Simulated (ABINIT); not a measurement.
# HgSe (Fm-3m) in ABINIT: a run that goes wrong, beside a sound one

A flawed run on HgSe and a sound one for comparison.

All numbers are computed with ABINIT 10.8.3 (patched build); they aren't measurements. Logs are shortened: lines on timing, memory, paths and dates and some standing lists are left out, and cuts for length are marked. The log counts tension as positive stress, the text compression.

## 1. Starting point

Symmetry: Fm-3m, No. 225, cubic system. Conventional cell: a = 5.809 Å, b = 5.809 Å, c = 5.809 Å, α = 90.00°, β = 90.00°, γ = 90.00°. Hg (site symmetry m-3m) is surrounded by 6 Se at 2.90 Å. Around Se (site symmetry m-3m) lie 6 Hg at 2.90 Å.

Measurements of this composition are mostly on another form, of space group No. 216.

## 2. A run with an altered input

The input, run.abi:

```
# Pseudopotentials
pp_dirpath "./"
pseudos "Hg.GGA_PBE-JTH.xml, Se.GGA_PBE-JTH.xml"

# Structure
acell 3*1.0
rprim
     0.0000000000     5.4889211783     5.4889211783
     5.4889211783     0.0000000000     5.4889211783
     5.4889211783     5.4889211783     0.0000000000
ntypat 2
znucl 80 34
natom 2
typat 1 2
xred
     0.0000000000     0.0000000000     0.0000000000
     0.5000000000     0.5000000000     0.5000000000

# Plane-wave basis
ecut 4.0
pawecutdg 10.0
pawxcdev 0

# k points
kptopt 1
ngkpt 8 8 8
nshiftk 1
shiftk 0.0 0.0 0.0

# Exchange and correlation
ixc 11

# Bands and occupations
nband 13
occopt 3
tsmear 0.00183747

# SCF cycle
nstep 75
tolvrs 1.0e-9

# Output
iomode 3
prtwf 0
prtden 0
prteig 0
prtebands 0
```

Potentials or basis: JTH PAW PBE v2.0.

On the command line:

```
> abinit run.abi > log 2>&1
```

run.abo:

```text
.Version 10.8.3 of ABINIT
 Symmetries : space group Fm -3 m (#225); Bravais cF (face-center cubic)
================================================================================
 Values of the parameters that define the memory need of the present run
     intxc =       0    ionmov =       0      iscf =      17    lmnmax =      18
     lnmax =       6     mgfft =      15  mpssoang =       3    mqgrid =    3001
     natom =       2  nloc_mem =       2    nspden =       1   nspinor =       1
    nsppol =       1      nsym =      48    n1xccc =       1    ntypat =       2
[... 257 lines left out ...]
                      -0.0000000000E+00 -0.0000000000E+00 -0.0000000000E+00
            rprim      0.0000000000E+00  5.4889211783E+00  5.4889211783E+00
                       5.4889211783E+00  0.0000000000E+00  5.4889211783E+00
                       5.4889211783E+00  5.4889211783E+00  0.0000000000E+00
           strten      5.2327679541E-03  5.2327679541E-03  5.2327679541E-03
                       0.0000000000E+00  0.0000000000E+00  0.0000000000E+00
           xangst      0.0000000000E+00  0.0000000000E+00  0.0000000000E+00
                       2.9046119980E+00  2.9046119980E+00  2.9046119980E+00
             xred      0.0000000000E+00  0.0000000000E+00  0.0000000000E+00
                       5.0000000000E-01  5.0000000000E-01  5.0000000000E-01
 Calculation completed.
```

Wall time 6.1 s (1 thread of Arm Neoverse N1, shared host); peak memory 0.08 GiB.

The calculation finished and met its thresholds. The input was made wrong on purpose: cutoff far too low (ecut = 4; pawecutdg = 10). The program ran through all the same, so the numbers look like a result but aren't the crystal's properties.

## 3. Single point, PBE

Edit run.abi of step 2 so:

```diff
@@ -19,4 +19,4 @@
 # Plane-wave basis
-ecut 4.0
-pawecutdg 10.0
+ecut 23.0
+pawecutdg 45.0
 pawxcdev 0
@@ -35,6 +35,6 @@
 occopt 3
-tsmear 0.00183747
+tsmear 0.05 eV
 
 # SCF cycle
-nstep 75
+nstep 100
 tolvrs 1.0e-9
@@ -47 +47,2 @@
 prtebands 0
+enunit 1
```

Potentials or basis: JTH PAW PBE v2.0.

On the command line:

```
> abinit run.abi > log 2>&1
```

Wall time 58 s (1 thread of Arm Neoverse N1, shared host); peak memory 0.13 GiB.

Results (log left out):

```
Free energy                                           : -1409.6311 eV
Pressure                                              : -0.4 GPa
Band gap on the k mesh                                : none (metal or under the smearing width)
Valence electrons inside the program's atomic spheres : Hg 9.88; Se 3.82
```

Levels at points of the mesh, in eV from the Fermi level:
```csv
k point,band 5,band 6,band 7,band 8,band 9,band 10,band 11,band 12,band 13
"(0.00, 0.00, 0.00)",-6.36,-6.36,-1.47,-1.03,-1.03,-1.03,9.15,9.15,9.15
"(0.50, 0.00, 0.00)",-6.12,-6.12,-5.11,0.10,0.10,2.80,4.25,5.09,5.09
"(0.50, 0.50, 0.00)",-6.03,-5.60,-4.22,-2.34,-2.34,-2.18,6.12,9.12,9.90
```
